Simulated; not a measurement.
CHF3 on the (100) surface of InP, space group Fm-3m (No. 225) (top face towards +c; held atoms: 1, 2, 3, 4, 5, 6, 7, 8), one molecule per 61.4 Å². Starting structure (heteroatom down, lowest atom F over a bridge In-P site; the molecule's atoms stand last):

```yaml
crystal:
  lattice:
    - [7.83520, 0.00000, 0.00000]
    - [0.00000, 7.83520, 0.00000]
    - [0.00000, 0.00000, 25.40552]
  atoms:
    - { symbol: In, position: [0.25000, 0.25000, 0.31489] }
    - { symbol: In, position: [0.25000, 0.75000, 0.31489] }
    - { symbol: In, position: [0.75000, 0.25000, 0.31489] }
    - { symbol: In, position: [0.75000, 0.75000, 0.31489] }
    - { symbol: P, position: [0.50000, 0.50000, 0.31489] }
    - { symbol: P, position: [0.50000, 0.00000, 0.31489] }
    - { symbol: P, position: [0.00000, 0.50000, 0.31489] }
    - { symbol: P, position: [0.00000, 0.00000, 0.31489] }
    - { symbol: In, position: [0.50000, 0.50000, 0.42397] }
    - { symbol: In, position: [0.50000, 0.00000, 0.42397] }
    - { symbol: In, position: [0.00000, 0.50000, 0.42397] }
    - { symbol: In, position: [0.00000, 0.00000, 0.42397] }
    - { symbol: P, position: [0.75000, 0.75000, 0.42249] }
    - { symbol: P, position: [0.75000, 0.25000, 0.42249] }
    - { symbol: P, position: [0.25000, 0.75000, 0.42249] }
    - { symbol: P, position: [0.25000, 0.25000, 0.42249] }
    - { symbol: In, position: [0.75000, 0.75000, 0.52913] }
    - { symbol: In, position: [0.75000, 0.25000, 0.52913] }
    - { symbol: In, position: [0.25000, 0.75000, 0.52913] }
    - { symbol: In, position: [0.25000, 0.25000, 0.52913] }
    - { symbol: P, position: [0.00000, 0.00000, 0.53350] }
    - { symbol: P, position: [0.00000, 0.50000, 0.53350] }
    - { symbol: P, position: [0.50000, 0.00000, 0.53350] }
    - { symbol: P, position: [0.50000, 0.50000, 0.53350] }
    - { symbol: F, position: [0.12500, 0.87500, 0.63820] }
    - { symbol: C, position: [0.12934, 0.88002, 0.69254] }
    - { symbol: F, position: [0.18547, 0.72474, 0.71161] }
    - { symbol: F, position: [0.96752, 0.91290, 0.71161] }
    - { symbol: H, position: [0.21766, 0.98234, 0.70553] }
```

Method: DFT PBE, scalar-relativistic, plane waves, PAW. Cutoff 420 eV; k points 3×3×1 on the computed 29-atom cell (Γ-centred); Gaussian smearing, width 0.10 eV; no spin polarisation. The cell repeats along c with a dipole correction in the vacuum.

E_ads is per molecule, from the clean relaxed slab and the free relaxed molecule; negative means bound; no zero-point or thermal terms, forces under 0.04 eV/Å, and the free molecule is spin-polarised where open-shell. Heights count from the highest slab atom.

(1) How strongly does it adsorb?

(2) Does the molecule survive, and how close does it come to the surface?

(3) How do the dipole along +c and the top face's work function change?

Each end is the local minimum that its start leads to. This functional has no dispersion correction, so weak binding is underestimated.

Spin polarisation was left out, and a magnetic state may lie lower.

Answers

(1) -0.02 eV.

(2) It stays whole. Its lowest atom lies 3.67 Å over the highest slab atom; shortest contacts F–In 3.92 Å.

(3) The dipole changes by +0.042 e·Å a cell, the work function by -0.12 eV.

The reference crystal is the rock-salt form of InP, which isn't its usual structure.

Cost: 6 runs of about 49 core-minutes in all, on AMD EPYC 9R45 (Zen 5) (shared hosts).